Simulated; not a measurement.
Runs of the program on MgPd. The structure is cubic, space group Pm-3m (No. 221). The conventional cell has a = 3.160 Å, b = 3.160 Å, c = 3.160 Å, α = 90.00°, β = 90.00°, γ = 90.00°. Around Pd (site symmetry m-3m) lie 8 Mg at 2.74 Å. Around Mg (site symmetry m-3m) lie 8 Pd at 2.74 Å.

```csv
level,gap on the mesh (eV),pressure (GPa),relaxed volume (Å³/atom)
PBE+D3(BJ)-ATM,none,0.0,15.56
PBE+D4,none,0.0,15.82
PBE,none,0.0,(a)
PBE+D3(BJ),none,0.0,15.37
```

Alike in all rows: task relaxation of cell and atoms; potentials or basis built-in PAW; no spin polarisation; cell relaxed; k mesh 8 × 8 × 8; cutoff (eV) 420; smearing fermi-dirac 0.05 eV.

Problem. Estimate the missing entries.

Solution. (a) 16.23.

Caveats: the plane-wave basis is chosen anew once the cell has moved, so the energies of steps on either side of that aren't comparable; pairwise dispersion overbinds metals, which lowers pressure and volume (some runs).

A k mesh can miss the band edges, and the runs leave out spin-orbit coupling on Pd.

A gap of «none» marks a metal or a gap under the smearing width.

Time and hardware: 4 timed runs behind this (inputs of 2 atoms) took 1.6 to 2.5 s of wall time each, on 2 threads of Intel Xeon 6975P-C (Granite Rapids). Among them: PBE+D4 cell relaxation, 1.6 s; PBE cell relaxation, 2.5 s. Each time covers all that its run computed. The hosts were shared with other jobs. The program was a development build.
